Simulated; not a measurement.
## HgH2SeO5: field gradients at two levels of theory

Cell: an entry of the Crystallography Open Database (COD), ions relaxed with PBE at fixed cell.

```cif
data_HgH2SeO5
_symmetry_space_group_name_H-M 'P2_1/c'
_symmetry_Int_Tables_number 14
_cell_length_a 7.7446
_cell_length_b 7.7174
_cell_length_c 8.2481
_cell_angle_alpha 90.000
_cell_angle_beta 119.960
_cell_angle_gamma 90.000
loop_
_atom_site_label
_atom_site_type_symbol
_atom_site_symmetry_multiplicity
_atom_site_Wyckoff_symbol
_atom_site_fract_x
_atom_site_fract_y
_atom_site_fract_z
Hg Hg 4 e 0.2009 0.2325 0.2598
H5 H 4 e 0.4188 0.0669 0.6235
H9 H 4 e 0.2053 0.9779 0.5251
Se Se 4 e 0.2640 0.6175 0.5181
O17 O 4 e 0.2727 0.0938 0.5468
O21 O 4 e 0.4504 0.6940 0.4975
O25 O 4 e 0.3534 0.5083 0.7210
O29 O 4 e 0.1067 0.4894 0.3416
O33 O 4 e 0.1162 0.7800 0.5131
```

One atom of each set is listed.

First run. All values are calculated (DFT, PBE, plane waves and PAW, scalar-relativistic, 420 eV cutoff, Γ-centred 4×3×3 k-points, Fermi–Dirac smearing 0.02 eV), not measured.

```
site  V_zz (10²¹ V/m²)     η
  Hg             11.78  0.69
  H5              2.77  0.09
  H9              2.74  0.11
  Se             -2.55  0.60
 O17              8.13  0.99
 O21             18.30  0.19
 O25             16.97  0.46
 O29             16.85  0.40
 O33             16.29  0.36
```

Second run. The same atoms and settings, except that the functional is r2SCAN and the cutoff is 500 eV.

Task: Given the first result, estimate the second.

Result: 

| site | V_zz | η | change of V_zz |
| --- | --- | --- | --- |
| Hg | 13.43 | 0.72 | +1.65 |
| H5 | 2.67 | 0.10 | -0.10 |
| H9 | 2.65 | 0.11 | -0.09 |
| Se | -2.92 | 0.52 | -0.37 |
| O17 | -8.60 | 0.98 | – |
| O21 | 18.89 | 0.18 | +0.59 |
| O25 | 17.62 | 0.42 | +0.65 |
| O29 | 17.45 | 0.36 | +0.60 |
| O33 | 17.02 | 0.32 | +0.73 |

The largest change of V_zz along a kept axis is on Hg, from 11.78 to 13.43. In per cent, |V_zz| changes by +14 on Hg, -3 on H, +14 on Se, +3 to +4 on O (all sites that start above 0.5, bar those whose gradient vanishes or changes sign or whose main axis turns by over 40°). On O17 the largest principal value lies along another axis in the second run, so the two V_zz can't be compared directly.

Spin–orbit coupling is left out, which by the program's warning shifts gradients at and beside heavy atoms such as Hg by some per cent, and by up to a factor of two. The lattice is static: at room temperature water may turn and average the couplings of its hydrogen.
For the second run: The largest force is 0.7 eV/Å, so the atoms aren't at the calculated equilibrium and relaxing them would move these values.

Cost: of two timed runs behind this (inputs of 36 atoms), the shorter took 59 s of wall time and the longer 3.2 min, on 4 threads of Arm Neoverse V2. Launch command: `dft run input.yaml --threads 4 --pin off --max-ram 8192MiB --backend cpu --events-out ev --progress --plain --runs-dir out`. The hosts were shared, and the program was a development build.
